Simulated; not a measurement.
# MnSb (P6_3/mmc): a single-point run

Wanted: a converged single-point run for MnSb (P6_3/mmc), and a check of what comes out. The structure is shown as the input types it.

Program: an electronic-structure code. Level of theory: DFT PBE, scalar-relativistic, plane waves, PAW. These are calculated values, not measurements.

1 further run of the same task is left out (set aside as unsound or not needed). Runs told in other sessions of the task aren't counted.

**1. The starting structure**

Symmetry: P6_3/mmc, No. 194, hexagonal system. The conventional cell has a = 3.279 Å, b = 3.279 Å, c = 4.475 Å, α = 90.00°, β = 90.00°, γ = 120.00°. Mn (site symmetry -3m) is surrounded by 6 Sb at 2.20 Å and 2 Mn at 2.24 Å. Sb (site symmetry -6m2) has 6 Mn at 2.20 Å in its first shell of neighbours.

As a file:

```cif
data_structure
_symmetry_space_group_name_H-M 'P 1'
_symmetry_Int_Tables_number 1
_cell_length_a 3.2788
_cell_length_b 3.2788
_cell_length_c 4.4748
_cell_angle_alpha 90.000
_cell_angle_beta 90.000
_cell_angle_gamma 120.000
_cell_volume 41.66
loop_
_atom_site_label
_atom_site_type_symbol
_atom_site_fract_x
_atom_site_fract_y
_atom_site_fract_z
_atom_site_occupancy
Mn1 Mn 0.00000 0.00000 0.00000 1
Mn2 Mn 0.00000 0.00000 0.50000 1
Sb1 Sb 0.33333 0.66667 0.25000 1
Sb2 Sb 0.66667 0.33333 0.75000 1
```

**2. Input and run**

Input file input.yaml:

```yaml
crystal:
  lattice:
    - [3.27880618, 0.0, 0.0]
    - [-1.63940309, 2.83952945, 0.0]
    - [0.0, 0.0, 4.47482936]
  atoms:
    - { symbol: Mn, position: [0.0, 0.0, 0.0], spin: 3.5 }
    - { symbol: Mn, position: [0.0, 0.0, 0.5], spin: 3.5 }
    - { symbol: Sb, position: [0.3333333333333, 0.6666666666667, 0.25] }
    - { symbol: Sb, position: [0.6666666666667, 0.3333333333333, 0.75] }
basis:
  ecutwfc: 420
  ecutrho_ratio: 4
kpoints:
  mp_grid: { grid: [10, 10, 6] }
hamiltonian:
  xc: pbe
scf:
  occupations: { method: gaussian, width: 0.05 }
  max_iter: 75
output:
  forces: true
  stress: true
magnetization:
  spin_polarized: true
```

Run with:

```sh
dft run input.yaml --threads 4 --pin off --max-ram 7168MiB --backend cpu --events-out ev --progress --plain --runs-dir out
```

**Question.** How will this run end, and is anything wrong with its input?

This run ends as converged, with warnings (seeded moment not kept). It gives a pressure of 232 GPa, which is large; a structure far from rest gives such values too, whatever the setting.

The structure was scaled down until the atoms press into each other. The shortest distance in the input is 2.20 Å, between atoms 1 (Mn) and 3 (Sb).

The cure: use the intended lattice or bond lengths.

Cost: of two timed runs behind this (inputs of 4 atoms), the shorter took 4.3 s of wall time and the longer 18 s, on 4 threads of Intel Xeon 6975P-C (Granite Rapids). The hosts were shared with other jobs. The program was a development build.
